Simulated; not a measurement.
**RbBr, one cell by several methods**

```yaml
crystal:
  lattice:
    - [0.00000, 3.42750, 3.42750]
    - [3.42750, 0.00000, 3.42750]
    - [3.42750, 3.42750, 0.00000]
  atoms:
    - { symbol: Rb, position: [0.00000, 0.00000, 0.00000] }
    - { symbol: Br, position: [0.50000, 0.50000, 0.50000] }
```

Atom numbers follow the list: Rb1, Br2.

The cell is COD entry 1010048, as deposited and not checked against the literature; nothing was relaxed. It is an old determination, and later ones may differ.

Levels of theory: DFT, r2SCAN, PAW with the program's default frozen-core files, scalar-relativistic; DFT, r2SCAN, all-electron LAPW, scalar-relativistic.

For PAW: a Γ-centred 6×6×6 k mesh, Fermi–Dirac smearing of 0.02 eV, cutoff 500 eV, no spin polarisation; the PAW files were made with PBE, and the program remakes their frozen cores for this functional. LAPW targets a basis error of 1 meV/atom. The runs share mesh, smearing and spin set-up. Plane-wave (PAW) pressures include the program's estimate of the Pulay term.

Stress and pressure are positive in compression.

Levels count from the top of the valence band.

```csv
quantity,PAW,LAPW
pressure (GPa),0.47,0.46
band gap (eV),4.969,4.968
highest filled level at Γ (eV),0.000,0.000
lowest empty level at Γ (eV),4.969,4.968
highest filled level at K (eV),-0.261,-0.260
lowest empty level at K (eV),6.817,6.818
highest filled level at U (eV),-0.261,-0.260
lowest empty level at U (eV),6.817,6.818
```

PAW's pressure differs from the LAPW value by about 0.01 GPa or less.

Timing: of two timed runs behind this (inputs of 2 atoms), the shorter needed 12 s of wall time and the longer 13 s, on one thread (processor not recorded). The program was a development build.
